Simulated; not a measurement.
Relax this structure to zero stress and force, keeping its symmetry:

```
Ga Ag
1.0
     4.08130    0.00000    0.00000
     0.00000    4.08130    0.00000
     0.00000    0.00000    4.08130
Ga Ag
1 3
Cartesian
  0.0000 0.0000 0.0000
  2.0406 0.0000 2.0406
  0.0000 2.0406 2.0406
  2.0406 2.0406 0.0000
```

All numbers below come from DFT PBE, scalar-relativistic, plane waves, PAW.

Plane waves to 420 eV, a k mesh through Γ of 10×10×10 on the computed 4-atom cell and Gaussian smearing (0.10 eV); no spin polarisation.

Question: What does it relax to?

Answer: The volume increases by 0.53 Å³/atom to 17.52 Å³/atom, and the energy falls by 4.5 meV/atom. Final structure:
```yaml
crystal:
  lattice:
    - [4.12289, 0.00000, 0.00000]
    - [0.00000, 4.12289, 0.00000]
    - [0.00000, 0.00000, 4.12289]
  atoms:
    - { symbol: Ga, position: [0.00000, 0.00000, 0.00000] }
    - { symbol: Ag, position: [0.50000, 0.00000, 0.50000] }
    - { symbol: Ag, position: [0.00000, 0.50000, 0.50000] }
    - { symbol: Ag, position: [0.50000, 0.50000, 0.00000] }
```

Course of the relaxation (steps run on the plane waves of an earlier cell, and the basis is chosen afresh near the end, so energy and pressure can step there; trial steps that raised the energy were taken back; energies are free energies):

```tsv
step	E − E_final (meV/atom)	P (GPa)	V (Å³/atom)
1	4.5	2.83	17.00
2	2.6	-1.76	17.91
3	0.2	-0.14	17.55
4	0.2	0.00	17.52
5	0.0	-0.01	17.52
```

Cost: 1 run of about 1.5 core-minutes, on Intel Xeon Processor @ 2.50GHz (Skylake/Cascade Lake) (shared hosts).